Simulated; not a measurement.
## WS2 with Se replacing S: Gradients around a point defect

Defect: Se replacing S, neutral cell, 36 atoms; a supercell of WS2 (space group P6_3/mmc) built from a COD entry, with the ions relaxed around the defect (PBE).

```xyz
36
Lattice="6.3600 0.0000 0.0000 -4.7700 8.2619 0.0000 0.0000 0.0000 12.5000" Properties=species:S:1:pos:R:3 pbc="T T T"
W    -0.0003    1.8362    3.1166
W    -1.5910    4.5906    3.1150
W    -3.1802    7.3435    3.1150
W     3.1797    1.8371    3.1143
W     1.5904    4.5906    3.1152
W    -0.0004    7.3432    3.1150
W     1.6019    0.9099    9.3905
W     0.0004    3.6880    9.3891
W    -1.5908    6.4235    9.4030
W     4.7586    0.9091    9.3904
W     3.1801    3.6722    9.3940
W     1.5915    6.4274    9.3988
Se    0.0002    1.8356    7.6559
S    -1.5954    4.5992    7.8272
S    -3.1746    7.3340    7.8290
S     3.1803    1.8365    7.8241
S     1.5959    4.6006    7.8263
S    -0.0047    7.3323    7.8291
S     1.5890    0.9185    1.5467
S    -0.0002    3.6717    1.5471
S    -1.5903    6.4259    1.5460
S     4.7704    0.9183    1.5468
S     3.1796    3.6724    1.5459
S     1.5898    6.4261    1.5462
S     0.0002    1.8374   10.9358
S    -1.5911    4.5861   10.9669
S    -3.1802    7.3446   10.9694
S     3.1802    1.8362   10.9637
S     1.5917    4.5901   10.9648
S     0.0009    7.3436   10.9689
S     1.5917    0.9171    4.6830
S    -0.0003    3.6747    4.6833
S    -1.5904    6.4258    4.6845
S     4.7677    0.9170    4.6830
S     3.1797    3.6726    4.6847
S     1.5899    6.4260    4.6847
```

Sites (sets of like atoms) are named by element and the number of their first atom in this list.

The defect sits at fractional position (0.1667, 0.2222, 0.6125).

Computed with an electronic-structure code: DFT, PBE, plane waves and PAW, scalar-relativistic, 420 eV cutoff, Γ-centred 4×3×2 k-points, Fermi–Dirac smearing 0.01 eV.

C_Q = eQV_zz/h, which is 24.18 MHz for Q = 1 b and V_zz = 10²¹ V/m²; η = (V_xx − V_yy)/V_zz.

Moments used: Q(33S) = -69.40 mb. A dash for C_Q marks nuclei without such a moment.

The last gradient column comes from a run on the pure host: its own cell of 6 atoms at the same lattice, PBE, 12×12×3 k-points, ions relaxed with PBE. Small differences can come from the two k-meshes.

(1) List the sites by distance from the defect with their parameters.

## Answers

(1) The run is not spin-polarised.

```
site  atoms alike  distance (Å)  to the next image (Å)  V_zz (10²¹ V/m²)     η  C_Q (MHz)  V_zz (η) in the pure host
  Se            1          0.00                   6.36             -5.70  0.00          –             S -4.57 (0.00)
  W7            1          2.54                   5.15            -17.13  0.09          –              -17.56 (0.00)
 W10            1          2.54                   5.15            -17.10  0.09          –              -17.56 (0.00)
  W8            1          2.54                   6.83            -17.02  0.09          –              -17.56 (0.00)
 S16            1          3.18                   3.18             -4.71  0.08       7.90               -4.57 (0.00)
 S15            1          3.20                   5.51             -4.62  0.05       7.75               -4.57 (0.00)
 S14            1          3.20                   5.51             -4.64  0.04       7.78               -4.57 (0.00)
 S18            1          3.20                   5.50             -4.61  0.04       7.73               -4.57 (0.00)
 S17            1          3.20                   5.50             -4.64  0.04       7.79               -4.57 (0.00)
 S25            1          3.28                   7.16             -4.61  0.01       7.73               -4.57 (0.00)
 S31            2          3.49                   5.69             -4.48  0.01       7.51               -4.57 (0.00)
 S32            1          3.50                   7.25             -4.49  0.01       7.53               -4.57 (0.00)
  W5            2          5.54                   7.14            -17.60  0.00          –              -17.56 (0.00)
 S21            1          7.81                   7.81             -4.58  0.01       7.68               -4.57 (0.00)
```

The nearest sites are listed, then the nearest (where missing) and the farthest of each element: 14 of 29 sites, with |V_zz| up to 17.62 on the others.

Against the pure host, among the host's own atoms, the gradient tensor moves most on W7 at 2.54 Å, by 2.94 along its most changed direction (V_zz from -17.56 to -17.13); on S21, the farthest listed (7.81 Å), it moves by 0.02.

The impurity has 3 W at 2.54 Å; also 7 S at 3.18–3.28 Å.

The defect repeats with the cell of 36 atoms, so it feels its images. S16 and S21 lie about as near to a second image as to the first, so V_zz and η there (zeros too) aren't those beside a lone defect. The shape of the repeated cell lowers the symmetry of the defect's site from 3m to 1, so η and the spread among like neighbours partly reflect the cell. Without spin–orbit coupling the gradients at and beside W can be off by some per cent, at some sites by more.

Time and hardware: of two timed runs behind this (inputs of 6 to 36 atoms), the shorter took 1.9 min of wall time and the longer 4.9 min, on 1 to 4 threads of Arm Neoverse N1 or Arm Neoverse V1. Launch command of the longer: `dft run input.yaml --threads 4 --pin off --max-ram 8192MiB --backend cpu --events-out ev --progress --plain --runs-dir out`. The machines were shared, so the times are rough. The program was a development build.
